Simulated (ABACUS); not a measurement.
## BRh under changes of volume

One of the cells (10.113 Å³/atom); the others are scaled copies at fixed shape and fractional positions:

```
Rh B
1.0
     3.37707    0.00000    0.00000
    -1.68854    2.92463    0.00000
     0.00000    0.00000    4.09568
Rh B
2 2
Direct
  0.33333 0.66667 0.25000
  0.66667 0.33333 0.75000
  0.00000 0.00000 0.50000
  0.00000 0.00000 0.00000
```

The cell comes from a database or a generator and needn't be the stable form of this composition.

* Program: ABACUS 3.10.1
* Functional: PBE
* Potentials or basis: PseudoDojo NC SR 0.4.1 PBE standard
* Cutoff: 1211 eV
* Density cutoff: 4844 eV
* Basis: plane waves
* k mesh: 9 × 9 × 7
* Occupations: fermi-dirac, width 0.05 eV
* Spin: no spin polarisation

```csv
volume (Å³/atom),energy over the lowest point (meV/atom),pressure (GPa)
9.506,52.96,24.7
9.708,26.63,17.0
9.911,9.64,9.9
10.113,1.06,3.7
10.315,0.00,-2.0
10.517,?,?
10.720,17.45,-11.6
```

Question: What does the run at 10.517 Å³/atom give?

Answer: Energy over the lowest point 5.70 meV/atom; pressure -7.0 GPa.

Worked out: A Birch-Murnaghan fit of order 3 (a polynomial in V^(-2/3)) to the other rows has its minimum at 10.24 Å³/atom with B0 = V·E''(V) = 281 GPa and B' = 4.5 at fixed shape and positions, which overstates the stiffness. It gives 5.67 meV/atom at 10.517 Å³/atom, against the run's 5.70, and -dE/dV = -7.0 GPa, against -7.0.

Energies are extrapolated to zero smearing.

Caveats: there are fewer bands than atomic start orbitals, so a level may be missed at k points of high symmetry.

Cost: 7 timed runs behind this (PBE equation of state; inputs of 4 atoms) took 13 to 24 s of wall time each (median 24 s), on 4 MPI ranks of AMD EPYC 7B13 (Zen 3). Launch command: `OMP_NUM_THREADS=1 mpirun -np 4 abacus > log`. The hosts were shared, so the times are rough.
